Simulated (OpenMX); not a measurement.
The system is CuO (Tenorite).

```
Cu O
1.0
     2.34185   -1.71130    0.00000
     2.34185    1.71130    0.00000
    -0.85003    0.00000    5.05787
Cu O
2 2
Cartesian
  0.7459 -0.8557 2.5289
  1.1709 0.8557 0.0000
  1.7043 0.2793 3.7934
  2.1293 -0.2793 1.2645
```

Base run:

| Quantity | Value |
| --- | --- |
| Program | OpenMX 3.8.5 |
| Functional | PBE |
| Potentials or basis | OpenMX 2013 PBE set, Cu6.0H-s3p2d2, O6.0-s2p2d1, grid cutoff 500 Ry |
| k mesh | 7 × 7 × 5 |
| Occupations | fermi-dirac, width 0.05 eV |
| Spin | no spin polarisation |

Its results: pressure 8.7 GPa; largest force 0.168 eV/Å.

**Question.** The run is repeated on the same cell with these changes: functional from PBE to LDA; potentials or basis from OpenMX 2013 PBE set, Cu6.0H-s3p2d2, O6.0-s2p2d1, grid cutoff 500 Ry to OpenMX 2013 LDA set, Cu6.0H-s3p2d2, O6.0-s2p2d1, grid cutoff 500 Ry. What comes out?

**Answer.** Pressure -6.5 GPa; largest force 0.369 eV/Å.

Caveats: the basis of atomic orbitals isn't converged, which shifts pressures, moduli and gaps; the run has no spin polarisation.

Wall-clock times with 4 atoms in the input: PBE band structure, 2.5 min; LDA band structure, 2.6 min. They ran on one thread of AMD EPYC 9R45 (Zen 5). Launch command: `openmx CuO.dat -nt 1 > CuO.std`. Each time covers all that its run computed. The hosts were shared with other jobs.
